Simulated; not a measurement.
**Point defect: C on a N site in GaN**

These are results of DFT LDA, scalar-relativistic, plane waves, PAW, not measurements. Settings: 420 eV cutoff, 2×2×2 k-mesh, shifted by half a step, Gaussian smearing of 0.01 eV, collinear spin in charge 0 alone.

Host crystal, relaxed:

```yaml
crystal:
  lattice:
    - [3.15180, 0.00000, 0.00000]
    - [-1.57590, 2.72954, 0.00000]
    - [0.00000, 0.00000, 5.13848]
  atoms:
    - { symbol: Ga, position: [0.66667, 0.33333, 0.49930] }
    - { symbol: Ga, position: [0.33333, 0.66667, 0.99930] }
    - { symbol: N, position: [0.66667, 0.33333, 0.87570] }
    - { symbol: N, position: [0.33333, 0.66667, 0.37570] }
```

Supercell of 36 atoms, rows in host cell vectors: 1 -1 1; 1 2 1; -2 -1 1. Atoms relax at the host's cell from a start displaced at random by 0.06 Å near the defect, so other minima may exist. The cell is small, so energies carry finite-size errors of tenths of an eV. The host's Kohn–Sham gap is 2.13 eV. Charged cells are corrected for image charges with the computed static dielectric tensor (mean 10.0) and aligned with the host's potential at far atoms (alignment terms reach 0.02 eV; the program doubts the alignment in some charges, where it is up to 0.02 eV). No band-filling term is added, and the Fermi level counts from the host's valence band top.

Starting moments were lost in some runs.

Defect: C on a N site at (0.667, 0.333, 0.876) of the host cell.

Task: Does the neutral defect carry a moment, and how do its surroundings relax?

Result: It adds no moment. The nearest neighbours before are 4 Ga at 1.93 Å; after relaxation the atoms near the site are 1 Ga at 1.92 Å, 3 Ga at 1.94 Å; the largest move is 0.03 Å.

Task: Charges 0, -1 were computed. Which is stable where in the gap?

Result: Among the charges computed the stable one is 0 at the valence band top, changing to -1 at 0.45 eV. In charge 0 the cell has partly filled bands: a level of the defect may be part filled, the carrier may sit in the host's bands, or levels may cross between the k points, so transitions that involve it are doubtful. Levels between neighbouring charges: (0/-1) 0.45 eV.

Cost: 3 runs of about 37 core-minutes in all, on AMD EPYC (Zen 3) (shared hosts).